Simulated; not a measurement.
# RuBr3, single point

System: RuBr3, a measured crystal structure (space group P6_3/mcm); the cell holds 8 atoms. Source: COD entry 4000457; it may be a high-temperature, high-pressure or metastable form.

The calculation used DFT, LDA, PAW, plane waves, scalar-relativistic in a development build ahead of 0.2.0.

Input:

```yaml
crystal:
  lattice:
    - [6.48750008, 0.0, 0.0]
    - [-3.24375004, 5.61833988, 0.0]
    - [0.0, 0.0, 5.859]
  atoms:
    - { symbol: Ru, position: [0.0, 0.0, 0.0] }
    - { symbol: Ru, position: [0.0, 0.0, 0.5] }
    - { symbol: Br, position: [0.3107, 0.3107, 0.25] }
    - { symbol: Br, position: [0.0, 0.3107, 0.75] }
    - { symbol: Br, position: [0.6893, 0.0, 0.25] }
    - { symbol: Br, position: [0.6893, 0.6893, 0.75] }
    - { symbol: Br, position: [0.0, 0.6893, 0.25] }
    - { symbol: Br, position: [0.3107, 0.0, 0.75] }
hamiltonian:
  xc: lda
  pseudopotentials: { kind: paw }
basis:
  ecutwfc: 420
kpoints:
  mp_grid: { grid: [4, 4, 4] }
scf:
  occupations: { method: fermi_dirac, width: 0.03 }
  lower_state_search: "off"
output:
  forces: true
  stress: true
  write_density: true
  write_potential: true
  elf: true
  volumetric_format: npy
```

Launched as:
```sh
dft run input.yaml --threads 2 --pin off --max-ram 5120MiB --backend cpu --events-out ev --progress --plain --runs-dir out
```

Output (shortened):

```
Pseudopotentials: kind: paw
Pseudopotential: Ru, paw, valence charge 16, recommended cutoff 420 eV (normal), Ru.paw
Pseudopotential: Br, paw, valence charge 7, recommended cutoff 420 eV (normal), Br.paw
Functional definition: SPW92
Crystal: 8 atoms, lattice volume = 213.555 Å³
Basis set: ecut = 420 eV, 4219 PW (Γ)
Bands: 45, of which v1, the nominal top of the filled ones, is band 37 counted from 1 (36 counted from 0)
Symmetry: 24 space group operations
Space group: P63/mcm (ITA 193), of the structure as read, at distance tolerance 6.0e-5 Å
k-points: 12 of 64
Non-local potential: Ru, projectors of the file, l = 0: 3, l = 1: 2, l = 2: 2, l = 3: 1
Non-local potential: Br, projectors of the file, l = 0: 2, l = 1: 2, l = 2: 2
PAW frozen core: Ru, regenerated for the run's functional, and the local potential with it (the file was generated under x = pbe(κ = 0.804, μ = 0.2195149727645171), c = pbe(β = 0.06672455060314922))
PAW frozen core: Br, regenerated for the run's functional, and the local potential with it (the file was generated under x = pbe(κ = 0.804, μ = 0.2195149727645171), c = pbe(β = 0.06672455060314922))
Initial density: superposition of atomic densities (neutral atoms: chi_scale 0, normalization atom), corrected by the library's trained network
Initial wavefunctions: pseudopotential atomic-orbital guess
Functional: x = slater, c = lda
SCF iter   1: F=—  HF=-27681.928473 eV  |F-HF|=—  |Δ(HF+E_count)|=         —  Δρ=7.43e-3  dr2=7.11e-2  ethr=1.77e-3  ⟨swp⟩=10.3  Hψ=2636  notcnv=0  defer=7
preconditioner: auto → LDOS  [metal: Δε(μ)=0.047 eV  Ē_g=8.773 eV  σ=0.030 eV  W_gap=0.34  n_scr=46 (ndim 8)  ℏωp=19.4 eV  f_vac=0.045  D(μ)=5.75/eV (n_scr^D=28)  β→1.0]
SCF iter   2: F=—  HF=-27681.930717 eV  |F-HF|=—  |Δ(HF+E_count)|=   2.24e-3  Δρ=5.84e-3  dr2=4.69e-2  ethr=9.61e-5  ⟨swp⟩=2.9  Hψ=1273  notcnv=0  defer=36
SCF iter   3: F=—  HF=-27681.919659 eV  |F-HF|=—  |Δ(HF+E_count)|=   1.11e-2  Δρ=1.29e-3  dr2=2.19e-3  ethr=6.33e-5  ⟨swp⟩=2.0  Hψ=984  notcnv=0  defer=36
SCF iter   4: F=—  HF=-27681.919189 eV  |F-HF|=—  |Δ(HF+E_count)|=   4.70e-4  Δρ=1.98e-4  dr2=8.69e-5  ethr=2.95e-6  ⟨swp⟩=2.5  Hψ=901  notcnv=0  defer=36
SCF iter   5: F=—  HF=-27681.918992 eV  |F-HF|=—  |Δ(HF+E_count)|=   1.98e-4  Δρ=4.28e-5  dr2=1.12e-5  ethr=1.17e-7  ⟨swp⟩=2.0  Hψ=804  notcnv=0  defer=36
SCF iter   6: F=—  HF=-27681.918991 eV  |F-HF|=—  |Δ(HF+E_count)|=   7.58e-7  Δρ=2.75e-5  dr2=2.75e-6  ethr=1.52e-8  ⟨swp⟩=2.2  Hψ=878  notcnv=0  defer=36
SCF iter   7: F=—  HF=-27681.918991 eV  |F-HF|=—  |Δ(HF+E_count)|=   3.20e-7  Δρ=1.02e-5  dr2=4.25e-7  ethr=3.72e-9  ⟨swp⟩=1.5  Hψ=618  notcnv=0  defer=36
SCF iter   8: F=-27681.918991 eV  HF=-27681.918991 eV  |F-HF|=2.45e-8  |Δ(HF+E_count)|=   5.86e-8  Δρ=2.25e-6  dr2=2.79e-8  ethr=1.35e-10  ⟨swp⟩=15.9  Hψ=4250  notcnv=0
SCF 1 converged in 8 iterations: F = -27681.918991 eV  dr2 = 2.79e-8
  greatest PAW one-centre occupation: 0.999 electrons in one spin orbital (limit 2), on the Ru atom at site 0 (counted from 0), in its partial waves of l = 0
SCF converged after 8 iterations
Free energy (F): -27681.918991 eV
Harris-Foulkes:  -27681.918991 eV  (|F-HF|=2.45e-8)
Internal energy: -27681.901079 eV  (E = F + TS)
E sigma→0 (E₀):  -27681.910035 eV
Entropy (-TS):   -0.017911 eV (-2.239 meV/atom)
Fermi energy:    5.532573 eV
--- Per-component energies (eV) ---
  E_band       = -713.596979
  E_kinetic    = 1827.418757
  E_local      = -7929.767403  (includes V_loc(G=0)·N_el)
  E_nonlocal   = 1131.901495
  E_hartree    = 2940.768705
  E_xc         = -1940.149342
  E_vxc        = -1099.248805  (∫ρ·V_xc dr)
  E_paw        = -19649.716623  (= ΣΔE_a)
  E_vpaw       = -525.452256  (= ΣTr[D̂ρ^β])
  E_aug_tail   = -0.000419  (compensation charges beyond the density's cutoff)
  E_ewald      = -4064.738687
  E_core_change = 2.382438  (= ΣΔE_core)
  E_smearing   = -0.017911  (= −TS)
  E_closure    = 0.000000  (closes the sum)
  Σ components = -27681.918991   (vs F -27681.918991, Δ=0.00e0)
--- Forces (eV/Å), atoms counted from 1 ---
  atom   1  Ru     0.00000000    -0.00000000     0.00000000
  atom   2  Ru     0.00000000    -0.00000000    -0.00000000
  atom   3  Br    -0.20286740    -0.35137664     0.00000000
  atom   4  Br     0.20286740    -0.35137664     0.00000000
  atom   5  Br     0.40573480    -0.00000000     0.00000000
  atom   6  Br     0.20286740     0.35137664     0.00000000
  atom   7  Br    -0.20286740     0.35137664     0.00000000
  atom   8  Br    -0.40573480     0.00000000     0.00000000
  max |Σ_I F_I| component: 2.22e-16 eV/Å
--- Stress (GPa, compression-positive) ---
       -2.907846      -0.000000       0.000000
       -0.000000      -2.907846       0.000000
        0.000000       0.000000      -4.291584
  P = ⅓ Tr σ = -3.3691 GPa (-33.691 kbar)
--- Band table (eV; the first three rows and the last of 12) ---
  k-point 0: bands = ["-67.0274", "-67.0065", "-37.4778", "-37.2227", "-36.9789", "-36.9789", "-36.9477", "-36.9477", "-10.4129", "-9.4997", "-9.4997", "-9.4174", "-9.3907", "-9.3907", "-0.6923", "-0.1623", "0.0987", "0.0987", "1.2086", "1.2086", "1.6647", "2.0365", "2.0365", "2.0865", "2.0865", "2.1970", "2.1970", "2.3400", "3.0975", "3.6682", "4.0765", "4.0765", "4.1753", "4.6231", "4.6231", "5.5933", "5.5933", "6.0984", "6.4785", "6.4785", "7.5236", "7.5236", "9.8658", "10.9674", "11.1748"]
  k-point 1: bands = ["-67.0244", "-67.0095", "-37.4409", "-37.2606", "-36.9744", "-36.9744", "-36.9523", "-36.9523", "-10.2841", "-9.5842", "-9.4821", "-9.4821", "-9.4049", "-9.4049", "-0.3936", "0.2766", "0.3008", "0.3008", "1.1064", "1.1064", "1.2666", "1.4928", "1.4928", "1.6668", "1.6668", "2.4981", "2.6802", "2.9448", "2.9448", "3.4251", "4.0531", "4.0531", "4.0979", "4.8027", "4.8027", "5.5331", "5.5331", "5.5831", "6.8720", "6.8720", "7.5910", "7.5910", "10.6677", "11.3838", "11.7075"]
  k-point 2: bands = ["-67.0170", "-67.0170", "-37.3513", "-37.3513", "-36.9633", "-36.9633", "-36.9633", "-36.9633", "-9.9526", "-9.9526", "-9.4418", "-9.4418", "-9.4418", "-9.4418", "0.3751", "0.3751", "0.8245", "0.8245", "0.8245", "0.8245", "1.2109", "1.2109", "1.2109", "1.2109", "1.4286", "1.4286", "2.9213", "2.9213", "3.6708", "3.6708", "3.6708", "3.6708", "4.6607", "4.6607", "5.2244", "5.2244", "5.2244", "5.2244", "7.5089", "7.5089", "7.5089", "7.5089", "11.7244", "11.7244", "12.8760"]
  k-point 11: bands = ["-67.0170", "-67.0170", "-37.3513", "-37.3513", "-36.9633", "-36.9633", "-36.9633", "-36.9633", "-9.8055", "-9.8055", "-9.5411", "-9.5411", "-9.5067", "-9.5067", "0.2519", "0.2519", "0.5945", "0.5945", "0.6702", "0.6702", "1.3308", "1.3308", "1.4306", "1.4306", "1.6581", "1.6581", "3.4156", "3.4156", "3.4467", "3.4467", "3.8326", "3.8326", "4.9410", "4.9410", "5.0530", "5.0530", "5.1922", "5.1922", "6.9119", "6.9119", "7.1610", "7.1610", "11.3862", "11.3862", "11.9624"]
```

The run took 13 s on 2 threads of Intel(R) Xeon(R) Processor @ 2.50GHz (Skylake/Cascade Lake), on a shared host, peak memory 0.51 GiB.
